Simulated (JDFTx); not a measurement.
YS under changes of volume

One of the cells (20.653 Å³/atom); the others are scaled copies at fixed shape and fractional positions:

```
Y S
1.0
     0.00000    2.74365    2.74365
     2.74365    0.00000    2.74365
     2.74365    2.74365    0.00000
Y S
1 1
Direct
  0.50000 0.50000 0.50000
  0.00000 0.00000 0.00000
```

| Item | Value |
| --- | --- |
| Program | JDFTx 1.7.0 (patched build) |
| Functional | PBEsol |
| Potentials or basis | PseudoDojo-SR-PBEsol-0.4.1-standard with smoothed tails |
| Cutoff | 980 eV |
| Density cutoff | 7837 eV |
| k mesh | 8 × 8 × 8 |
| Occupations | fermi-dirac, width 0.05 eV |
| Spin | no spin polarisation |

```tsv
volume (Å³/atom)	energy over the lowest point (meV/atom)	pressure (GPa)
19.414	?	?
19.827	4.55	2.9
20.240	0.00	0.6
20.653	1.04	-1.4
21.066	7.09	-3.3
21.479	17.65	-4.9
21.892	32.24	-6.4
```

Task: What does the run at 19.414 Å³/atom give?

Result: Energy over the lowest point 15.35 meV/atom; pressure 5.5 GPa.

Worked out: A Birch-Murnaghan fit of order 3 (a polynomial in V^(-2/3)) to the other rows has its minimum at 20.36 Å³/atom with B0 = V·E''(V) = 103 GPa and B' = 4.4. It gives 15.33 meV/atom at 19.414 Å³/atom, against the run's 15.35, and -dE/dV = 5.5 GPa, against 5.5.

Energies are extrapolated to zero smearing.

Run times: 7 timed runs behind this (PBEsol equation of state; inputs of 2 atoms) took 50 to 91 s of wall time each (median 52 s), on one thread of Arm Neoverse V2. Launch command: `jdftx -c 1 -i YS.in -o YS.out`. The hosts were shared with other jobs.
